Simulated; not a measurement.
## What moves the field gradients of Na2WO4?

Cell of run 1: an entry of the Crystallography Open Database (COD), atoms as given.

```cif
data_Na2WO4
_symmetry_space_group_name_H-M 'Fd-3m:1'
_symmetry_Int_Tables_number 227
_cell_length_a 9.1297
_cell_length_b 9.1297
_cell_length_c 9.1297
_cell_angle_alpha 90.000
_cell_angle_beta 90.000
_cell_angle_gamma 90.000
loop_
_atom_site_label
_atom_site_type_symbol
_atom_site_symmetry_multiplicity
_atom_site_Wyckoff_symbol
_atom_site_fract_x
_atom_site_fract_y
_atom_site_fract_z
Na Na 16 c 0.6250 0.6250 0.1250
W W 8 b 0.0000 0.0000 0.5000
O O 32 e 0.8872 0.8872 0.3872
```

One atom of each set is listed; the run and its k-mesh use a cell of 14 atoms with edges of 6.46, 6.46, 6.46 Å.

Relaxed positions (PBE, cell held):

Na (0.6250, 0.6250, 0.1250)
W (0.0000, 0.0000, 0.5000)
O (0.8865, 0.8865, 0.3865)

All runs are DFT with the program (plane waves and PAW, scalar-relativistic unless spin–orbit coupling is named, Γ-centred meshes, Fermi–Dirac smearing where given) in this cell.

Run 1: PBE, atoms as given; 420 eV, 4×4×4 k-points, smearing 0.02 eV.
Run 2: PBE, atoms relaxed; 420 eV, 4×4×4 k-points, smearing 0.02 eV.
Run 3: r2SCAN, at the relaxed atoms; 500 eV, 4×4×4 k-points, smearing 0.02 eV.

(1) What does each run give, and what moves the gradients most?

Answers

(1) 

```
run  Na V_zz (η)   O V_zz (η)
  1  0.98 (0.00)  1.99 (0.00)
  2  0.95 (0.00)  2.13 (0.00)
  3  0.96 (0.00)  2.31 (0.00)
```

V_zz in 10²¹ V/m²; 2 of the 3 sets of like atoms are followed. Against run 1, the gradient tensors on these sites move by at most 0.15 in run 2 (O), 0.32 in run 3 (O). Taken one at a time, the functional (r2SCAN with its higher cutoff) moves the tensors on these sites by up to 0.17 (largest principal value of the change, on O), the positions of the atoms (as given or relaxed) by 0.15 (O).

Without spin–orbit coupling the gradients at and beside W can be off by some per cent, at some sites by more. In runs 1, 3 the atoms aren't at the calculated equilibrium (largest force 0.60, 0.46 eV/Å).

Cost: 3 timed runs behind this (inputs of 14 atoms) needed 9.9 to 19 s of wall time each, on one thread of Arm Neoverse V2. Launch command: `dft run input.yaml --threads 1 --pin off --max-ram 2560MiB --backend cpu --events-out ev --progress --plain --runs-dir out`. The hosts were shared, and the program was a development build.
